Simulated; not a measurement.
# Relaxation: CaAlF5

input.yaml:

```yaml
crystal:
  lattice:
    - [4.397395, 3.188516, 0.0]
    - [4.397395, -3.188516, 0.0]
    - [3.140029, 0.0, -6.721564]
  atoms:
    - { symbol: Ca, position: [0.5424, 0.4576, 0.75] }
    - { symbol: Ca, position: [0.4576, 0.5424, 0.25] }
    - { symbol: Al, position: [0.0, 0.0, 0.0] }
    - { symbol: Al, position: [0.0, 0.0, 0.5] }
    - { symbol: F, position: [0.9422, 0.0578, 0.75] }
    - { symbol: F, position: [0.0578, 0.9422, 0.25] }
    - { symbol: F, position: [0.7283, 0.2945, 0.0263] }
    - { symbol: F, position: [0.7055, 0.2717, 0.4737] }
    - { symbol: F, position: [0.2717, 0.7055, 0.9737] }
    - { symbol: F, position: [0.2945, 0.7283, 0.5263] }
    - { symbol: F, position: [0.7611, 0.7967, 0.113] }
    - { symbol: F, position: [0.2033, 0.2389, 0.387] }
    - { symbol: F, position: [0.2389, 0.2033, 0.887] }
    - { symbol: F, position: [0.7967, 0.7611, 0.613] }
  symmetry: { tolerance: 0.0003 }
kpoints:
  mp_grid: { grid: [4, 4, 3], shift: [0, 0, 0] }
magnetization:
  spin_polarized: false
scf:
  occupations: { method: fermi_dirac }
  lower_state_search: "off"
hamiltonian:
  pseudopotentials: { kind: paw }
  xc: r2scan
basis:
  ecutwfc: 500
  fft_grid_basis: typed
relax:
  max_steps: 40
  cell: { p_target: 5.0 }
output:
  forces: true
  stress: true
  eigenvalues: true
  populations: true
  elf: true
  write_potential: true
  volumetric_format: npy
  dos:
    e_range: [-12, 8]
    de: 0.05
    projected: { site_lists: { Al: [Al], Ca: [Ca], F: [F] } }
  write_density: true
  bader: false
checkpoint:
  read: saved_state
```

Run with:

```bash
dft run input.yaml --threads 2 --pin off --max-ram 3584MiB --backend cpu --events-out ev --progress --plain --runs-dir out
```

Origin of the cell: a database entry, scaled a little.

The smearing width isn't typed, so it takes its default of 0.1 eV.

The saved state is a converged single point of the same cell.

Steps («new basis» is an SCF on plane waves selected anew at the same cell):

| step | ΔH (meV/atom) | max force component (eV/Å) | P (GPa) | volume (Å³) | SCF iterations | step was |
| --- | --- | --- | --- | --- | --- | --- |
| 1 | 0.0 | 0.054 | -2.60 | 188.49 | 5 | accepted |
| 2 | -23.7 | 0.437 | 2.69 | 176.41 | 7 | accepted |
| 3 | -27.7 | 0.042 | 4.96 | 173.64 | 6 | accepted |
| 4 | -28.0 | 0.025 | 5.08 | 173.44 | 6 | accepted |
| 5 | -28.4 | 0.043 | 5.27 | 172.90 | 7 | accepted |
| 6 | -28.6 | 0.074 | 4.49 | 171.93 | 8 | accepted |
| 7 | -28.8 | 0.075 | 5.31 | 171.75 | 6 | accepted |
| 8 | -28.9 | 0.002 | 5.00 | 171.98 | 4 | accepted |
| 9 | -27.7 | 0.001 | 5.07 | 171.98 | 7 | new basis |
| 10 | -27.6 | 0.002 | 5.00 | 172.12 | 6 | accepted |
| 11 | -27.7 | 0.002 | 5.00 | 172.12 | 6 | new basis |

The starting structure.

Space group C2/c (No. 15); the run's cell has a = 5.432 Å, b = 5.432 Å, c = 7.419 Å, α = 69.96°, β = 69.96°, γ = 71.89°. Shortest distances: Al–F 1.77 Å, Ca–F 2.23 Å, F–F 2.52 Å, Al–Ca 3.46 Å.

The relaxed structure.

Space group C2/c (No. 15); the run's cell has a = 5.271 Å, b = 5.271 Å, c = 7.193 Å, α = 70.18°, β = 70.18°, γ = 71.46°. Shortest distances: Al–F 1.74 Å, Ca–F 2.17 Å, F–F 2.48 Å, Al–Ca 3.32 Å, Al–Al 3.60 Å.

```xyz
14
Lattice="4.2787 3.0778 0.0167 4.2787 -3.0778 0.0167 3.0297 0.0000 -6.5234" Properties=species:S:1:pos:R:3 pbc="T T T"
Ca    6.5509    0.2927   -4.8758
Ca    5.0361   -0.2927   -1.6141
Al    0.0000    0.0000    0.0000
Al    1.5148    0.0000   -3.2617
F     6.5509    2.6925   -4.8758
F     5.0361   -2.6925   -1.6141
F     4.6208    1.3229   -0.1201
F     5.4514    1.3229   -3.1081
F     6.9663   -1.3229   -6.3698
F     6.1356   -1.3229   -3.3818
F     7.0184   -0.2769   -0.7408
F     3.0538   -0.2769   -2.4874
F     4.5686    0.2769   -5.7491
F     8.5333    0.2769   -4.0025
```

```yaml
Enthalpy_lowered_by: 27.7 meV/atom
Volume_change: -8.68 %
Final_pressure: 5.00 GPa
Relaxation_steps_listed: 11
```

Caveats: the relaxation held the start's symmetry, so the end may be a saddle point.

It ran for 84 s on 2 threads of Intel(R) Xeon(R) 6975P-C (Granite Rapids), on a shared host, peak memory 1.2 GiB, from a saved density.
